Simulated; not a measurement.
Sn2S3: a ladder of calculations

Cell of run 1: an entry of the Crystallography Open Database (COD).

Space group Pnma (No. 62); a = 8.8640, b = 3.7470, c = 14.0200 Å.

| site | Wyckoff | site symmetry | x | y | z |
| --- | --- | --- | --- | --- | --- |
| Sn1 | 4c | .m. | 0.1656 | 0.2500 | 0.9482 |
| Sn5 | 4c | .m. | 0.4852 | 0.7500 | 0.8304 |
| S9 | 4c | .m. | 0.2861 | 0.2500 | 0.7872 |
| S13 | 4c | .m. | 0.9789 | 0.7500 | 0.8944 |
| S17 | 4c | .m. | 0.3394 | 0.7500 | 0.0028 |

One atom of each set is listed.

Relaxed positions (PBE, cell held):

Sn1 (0.1663, 0.2500, 0.9478)
Sn5 (0.4902, 0.7500, 0.8303)
S9 (0.2891, 0.2500, 0.7857)
S13 (0.9806, 0.7500, 0.8919)
S17 (0.3426, 0.7500, 0.0059)

All runs are DFT with the program (plane waves and PAW, scalar-relativistic unless spin–orbit coupling is named, Γ-centred meshes, Fermi–Dirac smearing where given) in this cell.

Run 1: PBE, gradients read without the response of the cores, atoms as given; 420 eV, 4×9×3 k-points, smearing 0.05 eV.
Run 2: PBE, gradients read without the response of the cores, atoms relaxed; 420 eV, 4×9×3 k-points, smearing 0.05 eV.
Run 3: r2SCAN, gradients read without the response of the cores, at the relaxed atoms; 500 eV, 4×9×3 k-points, smearing 0.05 eV.

Task: What does each run give, and what moves the gradients most?

Result: 

```csv
run,Sn1 V_zz (η),Sn5 V_zz (η),S13 V_zz (η),S17 V_zz (η)
1,-3.89 (0.60),-12.15 (0.68),-4.48 (0.50),5.40 (0.97)
2,-2.58 (0.73),-11.41 (0.77),-3.70 (0.31),-5.50 (0.90)
3,-2.56 (0.73),-12.43 (0.72),-3.85 (0.25),-5.43 (0.95)
```

V_zz in 10²¹ V/m²; 4 of the 5 sets of like atoms are followed. Against run 1, the gradient tensors on these sites move by at most 1.48 in run 2 (Sn5), 1.33 in run 3 (Sn1). Taken one at a time, the positions of the atoms (as given or relaxed) move the tensors on these sites by up to 1.48 (largest principal value of the change, on Sn5), the functional (r2SCAN with its higher cutoff) by 1.03 (Sn5). On some sites the largest principal value moves to another axis from run to run, and the sign of V_zz can flip with it. On S17 η is near 1, so the change of sign is little more than a relabelling of axes.

Without spin–orbit coupling (the program notes it for Sn) the gradients can shift by some per cent, and by up to a factor of two, as the program warns. In runs 1, 3 the atoms aren't at the calculated equilibrium (largest force 0.43, 0.30 eV/Å).

Timing: 3 timed runs behind this (inputs of 20 atoms) took 87 s to 8.2 min of wall time each, on one thread of Intel Xeon Platinum 8488C (Sapphire Rapids). Launch command: `dft run input.yaml --threads 1 --pin off --max-ram 3072MiB --backend cpu --events-out ev --progress --plain --runs-dir out`. The hosts were shared with other jobs. The program was a development build.
